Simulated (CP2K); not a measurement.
FePt (Tetraferroplatinum):

```
CELL_PARAMETERS angstrom
2.72350 0.00000 0.00000
0.00000 2.72350 0.00000
0.00000 0.00000 3.72000
ATOMIC_POSITIONS crystal
Pt 0.50000 0.50000 0.50000
Fe 0.00000 0.00000 0.00000
```

```yaml
Program: CP2K 2026.2
Task: single point
Functional: PBEsol
Potentials_or_basis: GTH_POTENTIALS Pt GTH-PBE-q18; POTENTIAL_UZH Fe GTH-PBE-q16; TZVP-MOLOPT-SR-GTH, TZVP-MOLOPT-PBE-GTH basis
Density_cutoff: 6803 eV
k_mesh: 10 × 10 × 7
Occupations: fermi-dirac, width 0.05 eV
Spin: collinear spin, ferromagnetic start
Starting_moments: "[0.0, 3.0] μB"
```

On this cell: pressure -4.3 GPa; largest force under 0.003 eV/Å; net moment 3.39 μB per cell; site moments Pt +0.22; Fe +3.16 μB.

The same run follows on a disturbed copy (atoms moved at random, drawn with an rms of 0.05 Å):

```
Pt Fe
1.0
     2.72350    0.00000    0.00000
     0.00000    2.72350    0.00000
     0.00000    0.00000    3.72000
Pt Fe
1 1
Cartesian
  1.3525 1.3543 1.8681
  -0.0239 0.0517 0.0431
```

**Question.** What does the disturbed cell give?

**Answer.** The energy moves by +6.7 meV/atom; pressure -4.0 GPa; largest force 0.414 eV/Å; net moment 3.38 μB per cell; site moments Pt +0.22; Fe +3.16 μB.

Forces in eV/Å, atoms in the order of the input:
```
Pt  -0.064  0.253  0.317
Fe   0.055 -0.266 -0.313
```

Stress tensor (GPa, compression positive):
```
-4.20 -0.05 -0.09
-0.05 -4.22  0.37
-0.09  0.37 -3.62
```

Caveats: the potentials were made for another functional, which shifts forces and pressure; the basis of atomic orbitals isn't converged, which shifts pressures, moduli and gaps.

Of two timed runs behind this (PBEsol single point; inputs of 2 atoms), the shorter took 2.9 min of wall time and the longer 4.1 min, on one thread of Intel Xeon Platinum 8488C (Sapphire Rapids). Launch command: `OMP_NUM_THREADS=1 cp2k.psmp -i fept_scf.inp -o fept_scf.out`. The hosts were shared, so the times are rough.
